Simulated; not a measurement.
Runs of the program on Cu. It takes space group Cmcm (No. 63, orthorhombic). Conventional cell: a = 2.437 Å, b = 7.953 Å, c = 2.475 Å, α = 90.00°, β = 90.00°, γ = 90.00°. Around Cu (site symmetry m2m) lie 10 Cu at 2.44 to 2.54 Å. This isn't the form of Cu at room conditions, which is fcc.

| task | level | cell | cutoff (eV) | basis error allowed | gap on the mesh (eV) | pressure (GPa) | largest force (eV/Å) |
| --- | --- | --- | --- | --- | --- | --- | --- |
| band structure | LDA | as given | 330 | 0.001 eV/atom | - | -7.6 | (a) |
| single point | PBE | atoms moved at random, drawn with an rms of 0.05 Å | 350 | 0.001 eV/atom | none | 6.7 | 0.75 |
| band structure | PBEsol | as given | 329 | 0.001 eV/atom | - | -1.5 | 0.01 |
| band structure | r2SCAN | as given | 329 | 0.001 eV/atom | - | 0.2 | 0.01 |
| single point | PBE | as given | 329 | 0.001 eV/atom | none | (b) | 0.05 |

Alike in all rows: potentials or basis all-electron LAPW, scalar-relativistic; no spin polarisation; k mesh 11 × 11 × 11; smearing fermi-dirac 0.05 eV.

Question: Estimate the missing entries.

Answer: (a) 0.04; (b) 6.6.

A gap of «none» marks a metal or a gap under the smearing width.

Wall-clock times with 2 atoms in the input: r2SCAN band structure, 51 s; PBE single point (2 runs), 52 s to 2.8 min each; PBEsol band structure, 1.8 min; LDA band structure, 2.4 min. They ran on one thread of various AMD EPYC, Arm Neoverse and Intel Xeon processors. This isn't a like-for-like benchmark. The hosts were shared, and the program was a development build.
